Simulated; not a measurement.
A plane-wave DFT run (scalar-relativistic PAW potentials unless the input names others): input and command.

```yaml
crystal:
  lattice:
    - [1.7232944504, 0.9949445148, 4.2075485012]
    - [-1.7232944504, 0.9949445148, 4.2075485012]
    - [0.0, -1.9898890297, 4.2075485012]
  atoms:
    - { symbol: Xx, position: [0.0, 0.0, 0.0] }
    - { symbol: H, position: [0.5, 0.5, 0.5] }
    - { symbol: F, position: [0.406951384, 0.406951384, 0.406951384] }
    - { symbol: F, position: [0.593048616, 0.593048616, 0.593048616] }
basis:
  ecutwfc: 420
kpoints:
  mp_grid: { grid: [9, 9, 9] }
hamiltonian:
  xc: pbesol
scf:
  occupations: { method: gaussian, width: 0.02 }
  max_iter: 60
output:
  forces: true
  eigenvalues: true
  stress: true
```

```bash
dft run input.yaml --threads 1 --pin off --max-ram 1331MiB --backend cpu --events-out ev --progress --plain --runs-dir out
```

Task: What is wrong with this input?

Result: The program refuses it, because of an unknown element (crystal.atoms[0].symbol: "Na" → "Xx"). With the sound run's settings it is accepted.

Abridged log:
```
Error: YAML parse error: error: line 7 column 17: `Xx` is not an element symbol (H … Og, case-exact)
 --> <input>:7:17
  |
5 |     - [0.0, -1.9898890297, 4.2075485012]
6 |   atoms:
7 |     - { symbol: Xx, position: [0.0, 0.0, 0.0] }
  |                 ^ `Xx` is not an element symbol (H … Og, case-exact)
8 |     - { symbol: H, position: [0.5, 0.5, 0.5] }
9 |     - { symbol: F, position: [0.406951384, 0.406951384, 0.406951384] }
  |
```